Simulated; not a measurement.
# Ti3InC: a line through an energy map

One line of a two-coordinate grid on Ti₃InC (Pm-3m, No. 221; 5 atoms in the cell): amplitude of mode 10 (269 cm⁻¹) is varied, at amplitude of mode 4 (169 cm⁻¹) = −0.029 Å.

Method: DFT PBEsol, scalar-relativistic, plane waves, PAW.

6 further runs of the same task are left out: 6 set aside as unsound or not needed.

### Step 1. The system as given

It takes space group Pm-3m (No. 221, cubic). The conventional cell has a = 4.199 Å, b = 4.199 Å, c = 4.199 Å, α = 90.00°, β = 90.00°, γ = 90.00°. Around Ti (site symmetry 4/mmm) lie 2 C at 2.10 Å. In (site symmetry m-3m) has 12 Ti at 2.97 Å as nearest neighbours. Around C (site symmetry m-3m) lie 6 Ti at 2.10 Å.

Coordinates:

```cif
data_structure
_symmetry_space_group_name_H-M 'P 1'
_symmetry_Int_Tables_number 1
_cell_length_a 4.1989
_cell_length_b 4.1989
_cell_length_c 4.1989
_cell_angle_alpha 90.000
_cell_angle_beta 90.000
_cell_angle_gamma 90.000
_cell_volume 74.03
loop_
_atom_site_label
_atom_site_type_symbol
_atom_site_fract_x
_atom_site_fract_y
_atom_site_fract_z
_atom_site_occupancy
Ti1 Ti 0.50000 0.50000 0.00000 1
Ti2 Ti 0.50000 0.00000 0.50000 1
Ti3 Ti 0.00000 0.50000 0.50000 1
In1 In 0.00000 0.00000 0.00000 1
C1 C 0.50000 0.50000 0.50000 1
```

It goes back to an entry of the Materials Project, which need not be the stable form.

This cell was relaxed beforehand with the same method: volume 14.81 Å³/atom, gap on the mesh none (metal).

### Step 2. Plan of the line

The energy is mapped over two normal modes frozen in (zone-centre modes of the cell shown).

First coordinate, amplitude of mode 4 (169 cm⁻¹), largest displacement: 11 values from −0.147 Å. Second coordinate, amplitude of mode 10 (269 cm⁻¹), largest displacement: 11 values from −0.122 Å.

Nothing else is relaxed (the cell and all other modes fixed). Energies count from the relaxed high-symmetry cell. Points are written as (first, second).

The modes come from a phonon run on the reference cell, made beforehand.

The patterns, per unit of each coordinate (Å):

| atom | x1 | y1 | z1 | x2 | y2 | z2 |
| --- | --- | --- | --- | --- | --- | --- |
| Ti1 | 0.444 | 0.000 | 0.000 | 1.000 | 0.000 | 0.000 |
| Ti2 | 0.444 | 0.000 | 0.000 | -1.000 | 0.000 | 0.000 |
| Ti3 | 1.000 | 0.000 | 0.000 | 0.000 | 0.000 | 0.000 |
| In4 | -0.882 | 0.000 | 0.000 | 0.000 | 0.000 | 0.000 |
| C5 | 0.902 | 0.000 | 0.000 | 0.000 | 0.000 | 0.000 |

### Step 3. Grid point (−0.029 Å, −0.122 Å)

input.yaml

```yaml
crystal:
  lattice:
    - [4.1989175533, 0.0, 0.0]
    - [0.0, 4.1989175533, 0.0]
    - [0.0, 0.0, 4.1989175533]
  atoms:
    - { symbol: Ti, position: [0.4678343952, 0.5, 0.0] }
    - { symbol: Ti, position: [0.5259446098, 0.0, 0.5] }
    - { symbol: Ti, position: [-0.0070018045, 0.5, 0.5] }
    - { symbol: In, position: [0.0061733852, 0.0, 0.0] }
    - { symbol: C, position: [0.4936824581, 0.5, 0.5] }
basis:
  ecutwfc: 520.0
kpoints:
  mp_grid: { grid: [10, 10, 10] }
hamiltonian:
  xc: pbesol
scf:
  occupations: { method: gaussian, width: 0.15 }
output:
  forces: true
  stress: true
  eigenvalues: true
```

Launch:

```console
$ dft run input.yaml --threads 4 --pin off --max-ram 8192MiB --backend cpu --events-out ev --progress --plain --runs-dir out
```

The program printed, cut to the lines that bear on the results:

```text
Warning: RAYON_NUM_THREADS=4 ignored (pool sized by the plan → 4); use --threads N
[...]
Pseudopotentials: kind: paw
Pseudopotential: Ti, paw, valence charge 12, recommended cutoff 420 eV (normal), Ti.paw
Pseudopotential: In, paw, valence charge 13, recommended cutoff 420 eV (normal), In.paw
Pseudopotential: C, paw, valence charge 4, recommended cutoff 420 eV (normal), C.paw
Functional definition: PBEsol
[...]
Crystal: 5 atoms, lattice volume = 74.031 Å³
Basis set: ecut = 520 eV, 1935 PW (Γ), exchange–correlation on 64×64×64 points (8 copies of the dense FFT grid, shifted against one another)
Bands: 32, of which v1, the nominal top of the filled ones, is band 27 counted from 1 (26 counted from 0)
Symmetry: 4 space group operations
Space group: Pmm2 (ITA 25), of the structure as read, at distance tolerance 4.2e-5 Å
k-points: 216 of 1000 (time reversal used)
[...]
SCF iter   1: F=—  HF=-13196.778624 eV  |F-HF|=—  |Δ(HF+E_count)|=         —  Δρ=9.55e-3  dr2=1.02e-1  ethr=1.77e-3  ⟨swp⟩=4.8  Hψ=27236  notcnv=0
[...]
SCF iter   7: F=-13196.753521 eV  HF=-13196.753521 eV  |F-HF|=1.05e-8  |Δ(HF+E_count)|=   3.29e-8  Δρ=4.45e-6  dr2=1.83e-8  ethr=1.89e-10  ⟨swp⟩=5.9  Hψ=25215  notcnv=0
[...]
SCF converged after 7 iterations
Free energy (F): -13196.753521 eV
[...]
E sigma→0 (E₀):  -13196.733753 eV
Entropy (-TS):   -0.039534 eV (-7.907 meV/atom)
Fermi energy:    14.233742 eV
[...]
--- Forces (eV/Å), atoms counted from 1 ---
  atom   1  Ti     1.61356852     0.00000000     0.00000000
  atom   2  Ti    -1.47568628     0.00000000     0.00000000
  atom   3  Ti     0.14284312     0.00000000     0.00000000
  atom   4  In    -0.31382386     0.00000000     0.00000000
  atom   5  C      0.03309633     0.00000000     0.00000000
[...]
--- Stress (GPa, compression-positive) ---
        0.996810       0.000000       0.000000
        0.000000       0.987779       0.000000
        0.000000       0.000000       0.238097
  P = ⅓ Tr σ = 0.7409 GPa (7.409 kbar)
--- Band table (eV; the first three rows and the last of 216) ---
[...]
```

Wall time 18 s (4 threads of Intel Xeon at 2.70GHz, shared host); peak memory 0.81 GiB.

Energy on the map's scale: 196 meV.

### Step 4. Grid point (−0.029 Å, −0.098 Å)

input.yaml: that of step 3 with these lines changed.

```diff
@@ -6,4 +6,4 @@
   atoms:
-    - { symbol: Ti, position: [0.4678343952, 0.5, 0.0] }
-    - { symbol: Ti, position: [0.5259446098, 0.0, 0.5] }
+    - { symbol: Ti, position: [0.4736454167, 0.5, 0.0] }
+    - { symbol: Ti, position: [0.5201335884, 0.0, 0.5] }
     - { symbol: Ti, position: [-0.0070018045, 0.5, 0.5] }
```

Launch:

```console
$ dft run input.yaml --threads 4 --pin off --max-ram 8192MiB --backend cpu --events-out ev --progress --plain --runs-dir out
```

The program printed, cut to the lines that bear on the results:

```text
Warning: RAYON_NUM_THREADS=4 ignored (pool sized by the plan → 4); use --threads N
[...]
Pseudopotentials: kind: paw
Pseudopotential: Ti, paw, valence charge 12, recommended cutoff 420 eV (normal), Ti.paw
Pseudopotential: In, paw, valence charge 13, recommended cutoff 420 eV (normal), In.paw
Pseudopotential: C, paw, valence charge 4, recommended cutoff 420 eV (normal), C.paw
Functional definition: PBEsol
[...]
Crystal: 5 atoms, lattice volume = 74.031 Å³
Basis set: ecut = 520 eV, 1935 PW (Γ), exchange–correlation on 64×64×64 points (8 copies of the dense FFT grid, shifted against one another)
Bands: 32, of which v1, the nominal top of the filled ones, is band 27 counted from 1 (26 counted from 0)
Symmetry: 4 space group operations
Space group: Pmm2 (ITA 25), of the structure as read, at distance tolerance 4.2e-5 Å
k-points: 216 of 1000 (time reversal used)
[...]
SCF iter   1: F=—  HF=-13196.846759 eV  |F-HF|=—  |Δ(HF+E_count)|=         —  Δρ=9.52e-3  dr2=1.02e-1  ethr=1.77e-3  ⟨swp⟩=4.8  Hψ=27206  notcnv=0
[...]
SCF iter   7: F=-13196.821414 eV  HF=-13196.821414 eV  |F-HF|=9.54e-9  |Δ(HF+E_count)|=   3.67e-8  Δρ=4.26e-6  dr2=1.64e-8  ethr=1.89e-10  ⟨swp⟩=6.1  Hψ=25477  notcnv=0
[...]
SCF converged after 7 iterations
Free energy (F): -13196.821414 eV
[...]
E sigma→0 (E₀):  -13196.801998 eV
Entropy (-TS):   -0.038832 eV (-7.766 meV/atom)
Fermi energy:    14.233591 eV
[...]
--- Forces (eV/Å), atoms counted from 1 ---
  atom   1  Ti     1.30522292     0.00000000     0.00000000
  atom   2  Ti    -1.17002096     0.00000000     0.00000000
  atom   3  Ti     0.14446239     0.00000000     0.00000000
  atom   4  In    -0.31284443     0.00000000     0.00000000
  atom   5  C      0.03317718     0.00000000     0.00000000
[...]
--- Stress (GPa, compression-positive) ---
        0.667978       0.000000       0.000000
        0.000000       0.706202       0.000000
        0.000000       0.000000       0.108020
  P = ⅓ Tr σ = 0.4941 GPa (4.941 kbar)
--- Band table (eV; the first three rows and the last of 216) ---
[...]
```

Wall time 18 s (4 threads of Intel Xeon at 2.70GHz, shared host); peak memory 0.81 GiB.

Energy on the map's scale: 128 meV.

### Step 5. Changing settings: mp_grid.shift [0.5, 0.5, 0.5], chi_scale 0.3, spin_polarized true

input.yaml: that of step 4 with these lines changed.

```diff
@@ -14,3 +14,3 @@
 kpoints:
-  mp_grid: { grid: [10, 10, 10] }
+  mp_grid: { grid: [10, 10, 10], shift: [0.5, 0.5, 0.5] }
 hamiltonian:
@@ -19,5 +19,8 @@
   occupations: { method: gaussian, width: 0.15 }
+  initial_density: { chi_scale: 0.3 }
 output:
   forces: true
+  eigenvalues: true
   stress: true
-  eigenvalues: true
+magnetization:
+  spin_polarized: true
```

Launch:

```console
$ dft run input.yaml --threads 4 --pin off --max-ram 8192MiB --backend cpu --events-out ev --progress --plain --runs-dir out
```

The program printed, cut to the lines that bear on the results:

```text
Warning: RAYON_NUM_THREADS=4 ignored (pool sized by the plan → 4); use --threads N
band count auto-derived: 35 (N_el = 53.0; filled up to band 27; 32 by the electrons, moments and atoms)
[...]
Pseudopotentials: kind: paw
Pseudopotential: Ti, paw, valence charge 12, recommended cutoff 420 eV (normal), Ti.paw
Pseudopotential: In, paw, valence charge 13, recommended cutoff 420 eV (normal), In.paw
Pseudopotential: C, paw, valence charge 4, recommended cutoff 420 eV (normal), C.paw
Functional definition: PBEsol
[...]
Crystal: 5 atoms, lattice volume = 74.031 Å³
Basis set: ecut = 520 eV, 1935 PW (Γ), exchange–correlation on 64×64×64 points (8 copies of the dense FFT grid, shifted against one another)
Bands: 35, of which v1, the nominal top of the filled ones, is band 27 counted from 1 (26 counted from 0)
Symmetry: 4 space group operations
[...]
Absolute magnetization: 0.0000 μB (∫|ρ↑−ρ↓|)
Spin contamination: 0.0000 ħ² per cell (⟨S²⟩ above its minimum at these occupations)
Per-site moments (μB) at R_I (Å): [(0.0, 0.8667218564849951), (0.0, 0.8672377511839249), (0.0, 0.864841565943215), (0.0, 1.1855777728957704), (0.0, 0.864841565943215)]
Free energy (F): -13196.821160 eV
[...]
E sigma→0 (E₀):  -13196.801547 eV
Entropy (-TS):   -0.039225 eV (-7.845 meV/atom)
Fermi energy:    14.232962 eV
[...]
--- Forces (eV/Å), atoms counted from 1 ---
  atom   1  Ti     1.30508788     0.00000000     0.00000000
  atom   2  Ti    -1.16998801     0.00000000     0.00000000
  atom   3  Ti     0.14460043     0.00000000     0.00000000
  atom   4  In    -0.31282164     0.00000000     0.00000000
  atom   5  C      0.03312834     0.00000000     0.00000000
[...]
--- Stress (GPa, compression-positive) ---
        0.672650       0.000000       0.000000
        0.000000       0.708128       0.000000
        0.000000       0.000000       0.110541
  P = ⅓ Tr σ = 0.4971 GPa (4.971 kbar)
--- Band table (eV; the first three rows and the last of 250) ---
[...]
```

It took 29 s on 4 threads of Intel Xeon at 2.70GHz, shared host; peak memory 0.92 GiB.

| run | ending | energy change | pressure (GPa) | gap (eV) | force (eV/Å) | cycles | time |
| --- | --- | --- | --- | --- | --- | --- | --- |
| step 4 | converged | 0 | 0.5 | 0.00 | 1.31 | 7 | 18 s |
| variant | converged | +0.1 meV/atom | 0.5 | 0.00 | 1.31 | 15 | 29 s |

With the changed k-point mesh, start and spin polarisation the energy stays within 0.5 meV/atom: no moment was seeded, so none could form, and both runs end non-magnetic.

### Step 6. Grid point (−0.029 Å, −0.049 Å)

input.yaml: that of step 4 with these lines changed.

```diff
@@ -6,4 +6,4 @@
   atoms:
-    - { symbol: Ti, position: [0.4736454167, 0.5, 0.0] }
-    - { symbol: Ti, position: [0.5201335884, 0.0, 0.5] }
+    - { symbol: Ti, position: [0.4852674596, 0.5, 0.0] }
+    - { symbol: Ti, position: [0.5085115454, 0.0, 0.5] }
     - { symbol: Ti, position: [-0.0070018045, 0.5, 0.5] }
```

Launch:

```console
$ dft run input.yaml --threads 4 --pin off --max-ram 8192MiB --backend cpu --events-out ev --progress --plain --runs-dir out
```

The program printed, cut to the lines that bear on the results:

```text
Warning: RAYON_NUM_THREADS=4 ignored (pool sized by the plan → 4); use --threads N
[...]
Pseudopotentials: kind: paw
Pseudopotential: Ti, paw, valence charge 12, recommended cutoff 420 eV (normal), Ti.paw
Pseudopotential: In, paw, valence charge 13, recommended cutoff 420 eV (normal), In.paw
Pseudopotential: C, paw, valence charge 4, recommended cutoff 420 eV (normal), C.paw
Functional definition: PBEsol
[...]
Crystal: 5 atoms, lattice volume = 74.031 Å³
Basis set: ecut = 520 eV, 1935 PW (Γ), exchange–correlation on 64×64×64 points (8 copies of the dense FFT grid, shifted against one another)
Bands: 32, of which v1, the nominal top of the filled ones, is band 27 counted from 1 (26 counted from 0)
Symmetry: 4 space group operations
Space group: Pmm2 (ITA 25), of the structure as read, at distance tolerance 4.2e-5 Å
k-points: 216 of 1000 (time reversal used)
[...]
SCF iter   1: F=—  HF=-13196.937911 eV  |F-HF|=—  |Δ(HF+E_count)|=         —  Δρ=9.52e-3  dr2=1.03e-1  ethr=1.77e-3  ⟨swp⟩=4.8  Hψ=27186  notcnv=0
[...]
SCF iter   7: F=-13196.912085 eV  HF=-13196.912085 eV  |F-HF|=1.24e-8  |Δ(HF+E_count)|=   5.85e-8  Δρ=5.32e-6  dr2=2.63e-8  ethr=1.89e-10  ⟨swp⟩=6.3  Hψ=26743  notcnv=0
[...]
SCF converged after 7 iterations
Free energy (F): -13196.912085 eV
[...]
E sigma→0 (E₀):  -13196.893119 eV
Entropy (-TS):   -0.037931 eV (-7.586 meV/atom)
Fermi energy:    14.233642 eV
[...]
--- Forces (eV/Å), atoms counted from 1 ---
  atom   1  Ti     0.68566633     0.00000000     0.00000000
  atom   2  Ti    -0.55397865     0.00000000     0.00000000
  atom   3  Ti     0.14643052     0.00000000     0.00000000
  atom   4  In    -0.31140812     0.00000000     0.00000000
  atom   5  C      0.03328800     0.00000000     0.00000000
[...]
--- Stress (GPa, compression-positive) ---
        0.209123       0.000000       0.000000
        0.000000       0.288024       0.000000
        0.000000       0.000000      -0.009833
  P = ⅓ Tr σ = 0.1624 GPa (1.624 kbar)
--- Band table (eV; the first three rows and the last of 216) ---
[...]
```

Wall time 18 s (4 threads of Intel Xeon at 2.70GHz, shared host); peak memory 0.81 GiB.

On the map this point reads 38 meV.

### Step 7. Point (−0.029 Å, −0.024 Å)

input.yaml: that of step 6 with these lines changed.

```diff
@@ -6,4 +6,4 @@
   atoms:
-    - { symbol: Ti, position: [0.4852674596, 0.5, 0.0] }
-    - { symbol: Ti, position: [0.5085115454, 0.0, 0.5] }
+    - { symbol: Ti, position: [0.4910784811, 0.5, 0.0] }
+    - { symbol: Ti, position: [0.502700524, 0.0, 0.5] }
     - { symbol: Ti, position: [-0.0070018045, 0.5, 0.5] }
```

Launch:

```console
$ dft run input.yaml --threads 4 --pin off --max-ram 8192MiB --backend cpu --events-out ev --progress --plain --runs-dir out
```

The program printed, cut to the lines that bear on the results:

```text
Warning: RAYON_NUM_THREADS=4 ignored (pool sized by the plan → 4); use --threads N
[...]
Pseudopotentials: kind: paw
Pseudopotential: Ti, paw, valence charge 12, recommended cutoff 420 eV (normal), Ti.paw
Pseudopotential: In, paw, valence charge 13, recommended cutoff 420 eV (normal), In.paw
Pseudopotential: C, paw, valence charge 4, recommended cutoff 420 eV (normal), C.paw
Functional definition: PBEsol
[...]
Crystal: 5 atoms, lattice volume = 74.031 Å³
Basis set: ecut = 520 eV, 1935 PW (Γ), exchange–correlation on 64×64×64 points (8 copies of the dense FFT grid, shifted against one another)
Bands: 32, of which v1, the nominal top of the filled ones, is band 27 counted from 1 (26 counted from 0)
Symmetry: 4 space group operations
Space group: Pmm2 (ITA 25), of the structure as read, at distance tolerance 4.2e-5 Å
k-points: 216 of 1000 (time reversal used)
[...]
SCF iter   1: F=—  HF=-13196.960794 eV  |F-HF|=—  |Δ(HF+E_count)|=         —  Δρ=9.53e-3  dr2=1.04e-1  ethr=1.77e-3  ⟨swp⟩=4.8  Hψ=27185  notcnv=0
[...]
SCF iter   7: F=-13196.934774 eV  HF=-13196.934774 eV  |F-HF|=1.24e-8  |Δ(HF+E_count)|=   5.83e-8  Δρ=5.30e-6  dr2=2.59e-8  ethr=1.89e-10  ⟨swp⟩=6.4  Hψ=26759  notcnv=0
[...]
SCF converged after 7 iterations
Free energy (F): -13196.934774 eV
[...]
E sigma→0 (E₀):  -13196.915920 eV
Entropy (-TS):   -0.037709 eV (-7.542 meV/atom)
Fermi energy:    14.233698 eV
[...]
--- Forces (eV/Å), atoms counted from 1 ---
  atom   1  Ti     0.37542610     0.00000000     0.00000000
  atom   2  Ti    -0.24460304     0.00000000     0.00000000
  atom   3  Ti     0.14688150     0.00000000     0.00000000
  atom   4  In    -0.31102422     0.00000000     0.00000000
  atom   5  C      0.03331768     0.00000000     0.00000000
[...]
--- Stress (GPa, compression-positive) ---
        0.090579       0.000000       0.000000
        0.000000       0.147690       0.000000
        0.000000       0.000000      -0.001062
  P = ⅓ Tr σ = 0.0791 GPa (0.791 kbar)
--- Band table (eV; the first three rows and the last of 216) ---
[...]
```

Run time: 17 s. Hardware: 4 threads of Intel Xeon at 2.70GHz, shared host; peak memory 0.81 GiB.

On the map this point reads 15 meV.

### Step 8. The run at (−0.029 Å, 0.000 Å)

input.yaml: that of step 7 with these lines changed.

```diff
@@ -6,4 +6,4 @@
   atoms:
-    - { symbol: Ti, position: [0.4910784811, 0.5, 0.0] }
-    - { symbol: Ti, position: [0.502700524, 0.0, 0.5] }
+    - { symbol: Ti, position: [0.4968895025, 0.5, 0.0] }
+    - { symbol: Ti, position: [0.4968895025, 0.0, 0.5] }
     - { symbol: Ti, position: [-0.0070018045, 0.5, 0.5] }
```

Launch:

```console
$ dft run input.yaml --threads 4 --pin off --max-ram 8192MiB --backend cpu --events-out ev --progress --plain --runs-dir out
```

The program printed, cut to the lines that bear on the results:

```text
Warning: RAYON_NUM_THREADS=4 ignored (pool sized by the plan → 4); use --threads N
[...]
Pseudopotentials: kind: paw
Pseudopotential: Ti, paw, valence charge 12, recommended cutoff 420 eV (normal), Ti.paw
Pseudopotential: In, paw, valence charge 13, recommended cutoff 420 eV (normal), In.paw
Pseudopotential: C, paw, valence charge 4, recommended cutoff 420 eV (normal), C.paw
Functional definition: PBEsol
[...]
Crystal: 5 atoms, lattice volume = 74.031 Å³
Basis set: ecut = 520 eV, 1935 PW (Γ), exchange–correlation on 64×64×64 points (8 copies of the dense FFT grid, shifted against one another)
Bands: 32, of which v1, the nominal top of the filled ones, is band 27 counted from 1 (26 counted from 0)
Symmetry: 8 space group operations
Space group: P4mm (ITA 99), of the structure as read, at distance tolerance 4.2e-5 Å
k-points: 126 of 1000 (time reversal used)
[...]
SCF iter   1: F=—  HF=-13196.968422 eV  |F-HF|=—  |Δ(HF+E_count)|=         —  Δρ=9.53e-3  dr2=1.04e-1  ethr=1.77e-3  ⟨swp⟩=4.8  Hψ=15862  notcnv=0
[...]
SCF iter   7: F=-13196.942339 eV  HF=-13196.942339 eV  |F-HF|=6.43e-9  |Δ(HF+E_count)|=   4.14e-8  Δρ=3.73e-6  dr2=1.15e-8  ethr=1.89e-10  ⟨swp⟩=6.4  Hψ=15113  notcnv=0
[...]
SCF converged after 7 iterations
Free energy (F): -13196.942339 eV
[...]
E sigma→0 (E₀):  -13196.923521 eV
Entropy (-TS):   -0.037635 eV (-7.527 meV/atom)
Fermi energy:    14.233708 eV
[...]
--- Forces (eV/Å), atoms counted from 1 ---
  atom   1  Ti     0.06526637     0.00000000     0.00000000
  atom   2  Ti     0.06526637     0.00000000     0.00000000
  atom   3  Ti     0.14702554    -0.00000000     0.00000000
  atom   4  In    -0.31089210    -0.00000000     0.00000000
  atom   5  C      0.03332981     0.00000000     0.00000000
[...]
--- Stress (GPa, compression-positive) ---
        0.050701      -0.000000       0.000000
       -0.000000       0.051489       0.000000
        0.000000       0.000000       0.051489
  P = ⅓ Tr σ = 0.0512 GPa (0.512 kbar)
--- Band table (eV; the first three rows and the last of 126) ---
[...]
```

Run time: 12 s. Hardware: 4 threads of Intel Xeon at 2.70GHz, shared host; peak memory 0.62 GiB.

That is 7 meV from the zero.

### Step 9. What came out

| amplitude of mode 10 (269 cm⁻¹), largest displacement (Å) | step | energy (meV) | slope (meV per Å) | pressure (GPa) | largest force on an atom (eV/Å) |
| --- | --- | --- | --- | --- | --- |
| −0.122 | 3 | 196 | −3089 | 0.74 | 1.61 |
| −0.098 | 4 | 128 | −2475 | 0.49 | 1.30 |
| −0.073 | – | 76 | −1858 | 0.30 | 1.00 |
| −0.049 | 6 | 38 | −1240 | 0.16 | 0.69 |
| −0.024 | 7 | 15 | −620 | 0.08 | 0.38 |
| 0.000 | 8 | 7 | 0 | 0.05 | 0.31 |
| 0.024 | – | 15 | 620 | 0.08 | 0.38 |
| 0.049 | – | 38 | 1240 | 0.16 | 0.69 |
| 0.073 | – | 76 | 1858 | 0.30 | 1.00 |
| 0.098 | – | 128 | 2475 | 0.49 | 1.30 |
| 0.122 | – | 196 | 3089 | 0.74 | 1.61 |

Energies count from the relaxed high-symmetry cell. Rows without a step come from runs not printed here or follow by symmetry. Slopes come from the forces (and the stress, where the cell changes), not from differences of energies.

| run | outcome |
| --- | --- |
| step 5, run with mp_grid.shift [0.5, 0.5, 0.5], chi_scale 0.3, spin_polarized true (against step 4) | +0.1 meV/atom |

**Reading.** The lowest point of the line is at 0.000 Å, 7 meV from the zero. Energies and slopes round the minimum, fitted together, put the minimum at 0.0000 Å, with a curvature of about 25000 meV per Å². The highest point computed, at −0.122 Å, lies 189 meV above the lowest. This is one cut through a surface in two coordinates; the map's lowest point lies off it. A rigid map gives upper bounds: relaxing the other coordinates can only lower a point.
